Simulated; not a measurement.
# Sb2Au: do energies and stresses tell the same story?

Computed with an electronic-structure code, DFT PBE, scalar-relativistic, plane waves, PAW.

Settings: cutoff 420 eV, Γ-centred mesh 10×10×10 on the computed 3-atom cell, Gaussian smearing of 0.10 eV; no spin polarisation.

Relaxed cell: Fm-3m, a = 6.881 Å, b = 6.881 Å, c = 6.881 Å, α = 90.00°, β = 90.00°, γ = 90.00°, 3 atoms in the primitive cell. Whether it is the stable form of this composition wasn't checked.

Energies at zero smearing and pressures from the stress tensor, at volumes with shape and atoms relaxed:
```tsv
V (Å³/atom)	E − E(first) (meV/atom)	P (GPa)
23.895	0.00	12.58
24.710	-53.34	8.54
25.524	-87.88	5.17
26.339	-106.72	2.35
27.153	-112.46	0.00
27.968	-107.32	-1.96
28.783	-93.09	-3.60
29.869	-62.49	-5.36
```

Q: Check P = −dE/dV between neighbouring volumes, and get the bulk modulus from the pressures alone.

A: With 1 eV/Å³ = 160.2 GPa:
| middle V (Å³/atom) | −ΔE/ΔV (GPa) | mean P (GPa) |
| --- | --- | --- |
| 24.302 | 10.490 | 10.558 |
| 25.117 | 6.794 | 6.852 |
| 25.931 | 3.705 | 3.757 |
| 26.746 | 1.130 | 1.174 |
| 27.561 | -1.012 | -0.980 |
| 28.375 | -2.800 | -2.779 |
| 29.326 | -4.514 | -4.481 |

The two differ by 0.07 GPa at most. The mean of two end pressures misses the average over a step by about ΔV² P″/12, up to 0.06 GPa here; with that taken off 0.01 GPa remains. Around V = 27.153 Å³/atom, the two neighbours give B = −V ΔP/ΔV = 27.153 × 4.31 / 1.629 = 71.8 GPa, against B0 = 71.4 GPa from the Birch–Murnaghan fit of the energies.

Spin–orbit coupling is left out, which can shift energies with elements as heavy as these.

Wall times with 3 atoms in the input, where recorded: PBE single point (8 runs), 5.6 to 41 s each; PBE cell relaxation, 28 s. They ran on one thread of Arm Neoverse V1. Launch command: `dft run input.yaml --threads 1 --pin off --max-ram 2560MiB --backend cpu --events-out ev --progress --plain --runs-dir out`. This isn't a like-for-like benchmark. The hosts were shared with other jobs. The program was a development build.
